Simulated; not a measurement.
input.yaml

```yaml
crystal:
  lattice:
    - [4.3113997005, 0.0, 0.0]
    - [-2.1556998503, 3.7337816665, 0.0]
    - [0.0, 0.0, 7.08878558]
  atoms:
    - { symbol: In, position: [0.6666666667, 0.3333333333, 0.50058814] }
    - { symbol: In, position: [0.3333333333, 0.6666666667, 0.00058814] }
    - { symbol: As, position: [0.6666666667, 0.3333333333, 0.87491186] }
    - { symbol: As, position: [0.343770779, 0.6666666667, 0.37491186] }
basis:
  ecutwfc: 420
kpoints:
  mp_grid: { grid: [12, 12, 6] }
hamiltonian:
  xc: pbe
scf:
  occupations: { method: gaussian, width: 0.1 }
output:
  forces: true
  stress: true
  eigenvalues: true
```

It can be run as
```bash
dft run input.yaml --threads 1 --pin off --backend cpu --events-out ev --progress --plain --runs-dir out  # memory cap (--max-ram) not shown
```

Level of theory: DFT PBE, scalar-relativistic, plane waves, PAW.

Part of what the program printed, abridged (iterations and final results):

```
SCF iter   1: F=—  HF=-20908.877777 eV  |F-HF|=—  |Δ(HF+E_count)|=         —  Δρ=2.19e-3  dr2=1.18e-2  ethr=1.77e-3  ⟨swp⟩=6.2  Hψ=59695  notcnv=0
SCF iter   2: F=—  HF=-20908.872107 eV  |F-HF|=—  |Δ(HF+E_count)|=   5.67e-3  Δρ=1.04e-3  dr2=1.96e-3  ethr=2.10e-5  ⟨swp⟩=2.0  Hψ=25472  notcnv=0
SCF iter   3: F=—  HF=-20908.871767 eV  |F-HF|=—  |Δ(HF+E_count)|=   3.40e-4  Δρ=3.15e-4  dr2=2.13e-4  ethr=3.51e-6  ⟨swp⟩=2.4  Hψ=20425  notcnv=0
automatic band count: iteration 3 solves 33 bands in place of 34: the levels show a gap, and the empty bands left out lie too high to hold charge; the band table lists the bands solved (type scf.n_extra_bands for more)
SCF iter   4: F=—  HF=-20908.871817 eV  |F-HF|=—  |Δ(HF+E_count)|=   5.02e-5  Δρ=1.55e-4  dr2=3.91e-5  ethr=3.81e-7  ⟨swp⟩=2.0  Hψ=16878  notcnv=0
SCF iter   5: F=—  HF=-20908.871856 eV  |F-HF|=—  |Δ(HF+E_count)|=   3.94e-5  Δρ=4.37e-5  dr2=3.51e-6  ethr=6.98e-8  ⟨swp⟩=2.0  Hψ=26427  notcnv=0
SCF iter   6: F=—  HF=-20908.871858 eV  |F-HF|=—  |Δ(HF+E_count)|=   2.13e-6  Δρ=2.47e-5  dr2=5.51e-7  ethr=6.26e-9  ⟨swp⟩=2.0  Hψ=26427  notcnv=0
SCF iter   7: F=-20908.871859 eV  HF=-20908.871859 eV  |F-HF|=2.21e-8  |Δ(HF+E_count)|=   6.33e-7  Δρ=5.73e-6  dr2=3.53e-8  ethr=1.79e-10  ⟨swp⟩=7.3  Hψ=61484  notcnv=0
SCF 1 converged in 7 iterations: F = -20908.871859 eV  dr2 = 3.53e-8
SCF converged after 7 iterations
Free energy (F): -20908.871859 eV
Harris-Foulkes:  -20908.871859 eV  (|F-HF|=2.21e-8)
Internal energy: -20908.871594 eV  (E = F + TS)
E sigma→0 (E₀):  -20908.871727 eV
Entropy (-TS):   -0.000265 eV (-0.066 meV/atom)
Fermi energy:    7.532639 eV
--- Per-component energies (eV) ---
  E_band       = -643.263522
  E_kinetic    = 692.680431
  E_local      = -6649.015923  (includes V_loc(G=0)·N_el)
  E_nonlocal   = -606.569589
  E_hartree    = 3210.504189
  E_xc         = -588.596908
  E_vxc        = -356.610425  (∫ρ·V_xc dr)
  E_paw        = -11981.536786  (= ΣΔE_a)
  E_vpaw       = -144.749577  (= ΣTr[D̂ρ^β])
  E_aug_tail   = 0.000069  (compensation charges beyond the density's cutoff)
  E_ewald      = -4986.337077
  E_smearing   = -0.000265  (= −TS)
--- Forces (eV/Å), atoms counted from 1 ---
  atom   1  In     0.32000063    -0.01752450     0.01317198
  atom   2  In     0.01567525    -0.00028315     0.00443520
  atom   3  As     0.00446309    -0.00022530    -0.00252188
  atom   4  As    -0.34013715     0.01803254    -0.01508147
--- Stress (GPa, compression-positive) ---
        1.978050      -0.474322       0.309099
       -0.474322       1.953096      -0.019333
        0.309099      -0.019333       1.915931
  P = ⅓ Tr σ = 1.9490 GPa (19.490 kbar)
--- Band table (eV; the first three rows and the last of 436) ---
  k-point 0: bands = ["-27.4991", "-27.4976", "-27.4974", "-27.4960", "-27.4952", "-27.4922", "-27.4890", "-27.4888", "-27.4884", "-27.4874", "-7.0081", "-6.9013", "-6.8968", "-6.8907", "-6.8788", "-6.8733", "-6.7966", "-6.7954", "-6.7758", "-6.7753", "-4.2378", "-2.8672", "1.8249", "6.4287", "6.5247", "7.1324", "7.3821", "7.4596", "7.5096", "8.1589", "11.2111", "11.2517", "11.5196"]
  k-point 1: bands = ["-27.4991", "-27.4976", "-27.4974", "-27.4960", "-27.4952", "-27.4922", "-27.4890", "-27.4888", "-27.4884", "-27.4874", "-7.0012", "-6.9074", "-6.8975", "-6.8898", "-6.8801", "-6.8747", "-6.7950", "-6.7938", "-6.7769", "-6.7764", "-4.1701", "-3.0006", "2.0884", "6.0802", "6.4850", "6.5792", "7.3702", "7.4272", "8.2285", "8.2799", "11.2831", "11.3348", "11.4049"]
  k-point 2: bands = ["-27.4991", "-27.4976", "-27.4974", "-27.4960", "-27.4952", "-27.4922", "-27.4890", "-27.4888", "-27.4884", "-27.4874", "-6.9821", "-6.9278", "-6.8954", "-6.8874", "-6.8835", "-6.8781", "-6.7907", "-6.7898", "-6.7802", "-6.7796", "-3.9741", "-3.3168", "2.7890", "4.8933", "6.6436", "6.7328", "7.1538", "7.2230", "8.4266", "8.7885", "11.4878", "11.5548", "11.5901"]
  k-point 435: bands = ["-27.4991", "-27.4975", "-27.4973", "-27.4959", "-27.4953", "-27.4920", "-27.4888", "-27.4887", "-27.4882", "-27.4874", "-7.0388", "-7.0333", "-6.8597", "-6.8546", "-6.8475", "-6.8429", "-6.7966", "-6.7951", "-6.7771", "-6.7747", "-2.6260", "-2.6043", "1.7414", "1.8238", "5.6890", "5.6973", "5.7776", "5.8135", "8.8157", "8.8874", "10.5988", "10.6672", "13.8961"]
```

The run converged.

The PBE single point behind this (4 atoms in its input) took 89 s of wall time on one thread (processor not recorded). The program was a development build.
